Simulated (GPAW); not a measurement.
# TiB2 (P6/mmm) in GPAW: settings compared, part 2 of 2

GPAW 26.7.0. Earlier steps stand in the parts before.

## (6) Relaxation of cell and atoms, PBEsol, target pressure 5 GPa, at which the enthalpy is minimised

File run.py:

```python
from ase import Atoms
from ase.filters import FrechetCellFilter
from ase.io import write
from ase.optimize import BFGS
from ase.units import GPa
from gpaw import GPAW, PW, setup_paths

setup_paths.insert(0, '.')

atoms = Atoms(['Ti', 'B', 'B'],
              cell=[[3.0292, 0.0, 0.0],
                    [-1.5146, 2.6233641531, 0.0],
                    [0.0, 0.0, 3.2284]],
              scaled_positions=[[0.0, 0.0, 0.0],
                                [0.6666666667, 0.3333333333, 0.5],
                                [0.3333333333, 0.6666666667, 0.5]],
              pbc=True)

calc = GPAW(mode=PW(800),
            xc='PBEsol',
            kpts={'size': (7, 7, 6), 'gamma': True},
            occupations={'name': 'fermi-dirac', 'width': 0.05},
            nbands=20,
            convergence={'density': 1e-05, 'forces': 0.0001},
            maxiter=150,
            txt='gpaw.txt')
atoms.calc = calc
opt = BFGS(FrechetCellFilter(atoms, scalar_pressure=5 * GPa), trajectory='relax.traj', logfile='-')
done = opt.run(fmax=0.02, steps=60)
calc.write('gs.gpw')
write('result.traj', atoms)
print('Converged:', done)
print('Cell:', atoms.cell.cellpar().round(4))
print('Volume:', round(atoms.get_volume(), 4))
print(atoms.get_scaled_positions().round(5))
```

Potentials or basis: PAW data sets generated in the run's folder for this functional, pw.

Run with:

```bash
$ gpaw-setup -f PBEsol B Ti
$ OMP_NUM_THREADS=1 python run.py
```

gpaw.txt:

```text
__  _  _
 | _ |_)|_||  |
 |__||  | ||/\| - 26.7.0

Input parameters:
  mode=PW(ecut=800.0),
  convergence={'density': 1e-05, 'forces': 0.0001},
  kpts=MonkhorstPack(size=(7, 7, 6), gamma=True),
  maxiter=150,
  nbands=20,
  occupations=Occupations(name='fermi-dirac', width=0.05),
  xc=XC(name='PBEsol')

Diagonalizing LCAO Hamiltonian
Converting LCAO to pw mode

         B  B

       Ti

Atoms  # Å, Bohr magnetons
|   | symbol |         x |        y |        z |    initial magnetic moments |
|---|--------|-----------|----------|----------|-----------------------------|
| 0 |     Ti |  0.000000 | 0.000000 | 0.000000 | ( 0.0000,  0.0000,  0.0000) |
| 1 |      B |  1.514600 | 0.874455 | 1.614200 | ( 0.0000,  0.0000,  0.0000) |
[... 1277 lines left out ...]
|      yes |  0.000000 | -0.000000 | 3.162373 | 3.162373 | 120.000000 |

Number of symmetries: 24
Symmetry operations  # r_c * U_cc + t_c -> r_c
|    | kind |            matrix            |
|----|------|------------------------------|
|  0 |  σ   |  1, 1, 0,  0,-1, 0,  0, 0, 1 |
|  1 |  C2  |  1, 1, 0,  0,-1, 0,  0, 0,-1 |
|  2 |  C6  |  1, 1, 0, -1, 0, 0,  0, 0, 1 |
|  3 |  S6  |  1, 1, 0, -1, 0, 0,  0, 0,-1 |
|  4 |  E   |  1, 0, 0,  0, 1, 0,  0, 0, 1 |
|  5 |  σ   |  1, 0, 0,  0, 1, 0,  0, 0,-1 |
|  6 |  σ   |  1, 0, 0, -1,-1, 0,  0, 0, 1 |
|  7 |  C2  |  1, 0, 0, -1,-1, 0,  0, 0,-1 |
|  8 |  σ   |  0, 1, 0,  1, 0, 0,  0, 0, 1 |
[... 149 lines left out ...]
SCF iterations
|iter     | |      energy | eigst |  dens |force |
|---------|-|-------------|-------|-------|------|
|iter:   1| |  -24.740133 | -2.92 |       |      |
|iter:   2| |  -24.740130 | -6.07 | -3.16 |      |
|iter:   3| |  -24.740104c| -5.71 | -3.19 |      |
|iter:   4| |  -24.740104c| -7.24 | -3.90 |      |
|iter:   5| |  -24.740104c| -7.89c| -4.21 |      |
|iter:   6| |  -24.740104c| -8.28c| -4.52 |      |
|iter:   7| |  -24.740104c| -9.15c| -5.34c|      |
|iter:   8| |  -24.740104c|-10.01c| -6.15c|-16.18c|

Converged in 8 steps
Energy contributions relative to reference atoms: (reference = -24529.462339)

Energy contributions:
  Kinetic:          25.151207
  Coulomb:         -22.119448
  Zero:              0.049194
  External:          0.000000
  Xc:              -27.820164
  Entropy:          -0.001786
  Spinorbit:         0.000000
  ----------------------------
  Free energy:     -24.740997
  Extrapolated:    -24.740104
[... 37 lines left out ...]
Forces  # eV/Ang
|        x |        y |       z |
|----------|----------|---------|
| -0.00000 |  0.00000 | 0.00000 |  # Ti   0
|  0.00000 | -0.00000 | 0.00000 |  # B    1
| -0.00000 |  0.00000 | 0.00000 |  # B    2

# Writing to gs.gpw (mode='')
```

stdout:

```text
Step          Energy          fmax
BFGS:    0      -23.940923        0.631028
BFGS:    1      -23.950846        0.532838
BFGS:    2      -23.968135        0.085993
BFGS:    3      -23.968487        0.087502
BFGS:    4      -23.969502        0.039946
BFGS:    5      -23.969501        0.009912
Converged: True
Cell: [  3.0045   3.0045   3.1624  90.      90.     120.    ]
Volume: 24.7214
[[0.      0.      0.     ]
 [0.66667 0.33333 0.5    ]
 [0.33333 0.66667 0.5    ]]
```

It took 67 s on 1 thread of Arm Neoverse V2, shared host; peak memory 0.24 GiB.

Results:

```yaml
Free_energy: -24.7410 eV
Relaxed_volume: 8.24 Å³/atom
Relaxed_cell: a = 3.004 Å, b = 3.004 Å, c = 3.162 Å, α = 90.00°, β = 90.00°, γ = 120.00°
Space_group_after_relaxing_to_0.05_Å: P6/mmm (No. 191)
Energy_change_on_relaxing_the_enthalpy_is_what_falls: +0.1 meV/atom
Ionic_steps: 6
Pressure_after_relaxing: 4.9 GPa
Band_gap_on_the_k_mesh: none (metal or under the smearing width)
```

The path:
| step | energy change (eV) | largest force (eV/Å) | pressure (GPa) | volume (Å³) |
| --- | --- | --- | --- | --- |
| 1 | 0.0000 | 0.0000 | -4.65 | 25.66 |
| 2 | -0.0041 | 0.0000 | -2.81 | 25.47 |
| 3 | 0.0029 | 0.0000 | 5.56 | 24.68 |
| 4 | 0.0019 | 0.0000 | 5.28 | 24.71 |
| 5 | -0.0004 | 0.0000 | 4.65 | 24.74 |
| 6 | 0.0003 | 0.0000 | 4.85 | 24.72 |

Final structure:
```
Ti B
1.0
     3.00445    0.00000    0.00000
    -1.50223    2.60193    0.00000
     0.00000    0.00000    3.16237
Ti B
1 2
Direct
  0.00000 0.00000 0.00000
  0.66667 0.33333 0.50000
  0.33333 0.66667 0.50000
```

Caveat: the real-space grid changes only in steps as the cell moves.

## (7) Summary

| task | level | potentials or basis | U | cell | k mesh | cutoff (eV) | maxiter | convergence | optimizer | fmax | max steps | gap on the mesh (eV) | pressure (GPa) |
| --- | --- | --- | --- | --- | --- | --- | --- | --- | --- | --- | --- | --- | --- |
| single point | PBE | GPAW PAW data sets (gpaw-data 1.2.1), pw | - | as given | 8 × 8 × 7 | 600 | 120 | default | - | - | - | none | 0.3 |
| single point | LDA+U | PAW data sets generated in the run's folder for this functional, pw | Ti d U = 8 eV | as given | 8 × 8 × 7 | 600 | 120 | default | - | - | - | none | -0.6 |
| relaxation of cell and atoms | PBEsol | PAW data sets generated in the run's folder for this functional, pw | - | relaxed | 7 × 7 × 6 | 800 | 150 | density=1e-05 forces=0.0001 | BFGS | 0.02 eV/Å | 60 | none | 0.0 |
| relaxation of cell and atoms | PBEsol | PAW data sets generated in the run's folder for this functional, pw | - | relaxed to 2 GPa | 7 × 7 × 6 | 800 | 150 | density=1e-05 forces=0.0001 | BFGS | 0.02 eV/Å | 60 | none | 1.9 |
| relaxation of cell and atoms | PBEsol | PAW data sets generated in the run's folder for this functional, pw | - | relaxed to 5 GPa | 7 × 7 × 6 | 800 | 150 | density=1e-05 forces=0.0001 | BFGS | 0.02 eV/Å | 60 | none | 4.9 |

Alike in all rows: no spin polarisation; smearing fermi-dirac 0.05 eV.

Caveats: the real-space grid changes only in steps as the cell moves (some runs); the cutoff is short for stress and forces, so pressures can be off by a GPa or more (some runs); U without spin polarisation on a metal has little footing (some runs); the U is typed as a test and isn't derived for this compound (some runs).

Total energies depend on the potentials used, so only differences within one code and one set of settings carry meaning.
